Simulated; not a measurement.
## InBi (P4/nmm) under several functionals

**What was measured.**

From “Extremely large magnetoresistance induced by hidden three-dimensional Dirac bands in nonmagnetic semimetal InBi”, 2018, arxiv:1811.09383, for a bulk crystal of InBi: lattice constant c 4.776 Å.

Plane-wave DFT with scalar-relativistic PAW potentials. The same structure was relaxed (cell and atoms, symmetry kept) in separate runs at each level. No spin polarisation.

```tsv
level	cutoff (eV)	k mesh	V (Å³/atom)	a (Å)	c (Å)	B0 (GPa)
PBEsol	420	8×8×10	29.222	4.884	4.901	39
PBE+D3(BJ)	420	8×8×10	29.457	4.908	4.891	–
r2SCAN	500	8×8×10	31.619	4.842	5.395	–
```

Task: Where does PBE (420 eV, k mesh 8×8×10) fall?

Result: V (Å³/atom) 31.190, a (Å) 4.969, c (Å) 5.053, B0 (GPa) 31. Its volume is between those of PBE+D3(BJ) and r2SCAN. The usual order of volumes, PBEsol < PBE, holds here (29.222, 31.190 Å³/atom). As a rule PBEsol, built on the gradient expansion of slowly varying densities, lies between LDA and PBE; PBE's stronger gradient term for exchange weakens bonds. Adding D3 to PBE changes the volume by -5.6 %; the term is attractive, so it pulls cells in. In metals the pairwise form ignores screening by the conduction electrons, so it can pull in too far. r2SCAN lies 1.4 % over PBE in volume. B0 goes from 39.4 to 30.8 GPa as the volume grows by 6.7 %; on one curve with B' = 6.4 the volume alone, B ∝ V^(−B'), would give 25.9 GPa, and the rest of the difference is the functional's own stiffness.

For PBE: Against the measured lattice constant c of InBi, 4.776 Å (“Extremely large magnetoresistance induced by hidden three-dimensional Dirac bands in nonmagnetic semimetal InBi”, 2018, arxiv:1811.09383), the calculated 5.053 Å is off by +5.8 %. So large a difference can come from the functional (as between layers that it hardly binds), but also from another choice of axes, another phase or a misread value. A miss of over 4 % is beyond the usual error for strongly bound crystals; weak bonds between layers or molecules, another minimum of the same symmetry, another phase or composition in the sample, or a faulty compiled value are the usual causes, and none was traced here. The calculations are for 0 K without zero-point motion, and in metals axial ratios are sensitive to mesh and smearing.

Spin-orbit coupling is left out, which matters for the bands of heavy elements.

Wall time of the runs with 4 atoms in the input, where recorded: PBE fixed-volume relaxation (7 runs), 84 s to 2.2 min each; PBE+D3(BJ) cell relaxation, 1.9 min; PBE cell relaxation, 2.4 min; PBEsol fixed-volume relaxation (7 runs), 2.9 to 5.4 min each; PBEsol cell relaxation, 5.4 min; r2SCAN cell relaxation, 13 min. They ran on one thread of Arm Neoverse V2 or Intel Xeon at 2.5 GHz (Skylake/Cascade Lake). Launch command: `dft run input.yaml --threads 1 --pin off --max-ram 2560MiB --backend cpu --events-out ev --progress --plain --runs-dir out`. This isn't a like-for-like benchmark. The hosts were shared, so the times are rough. The program was a development build.
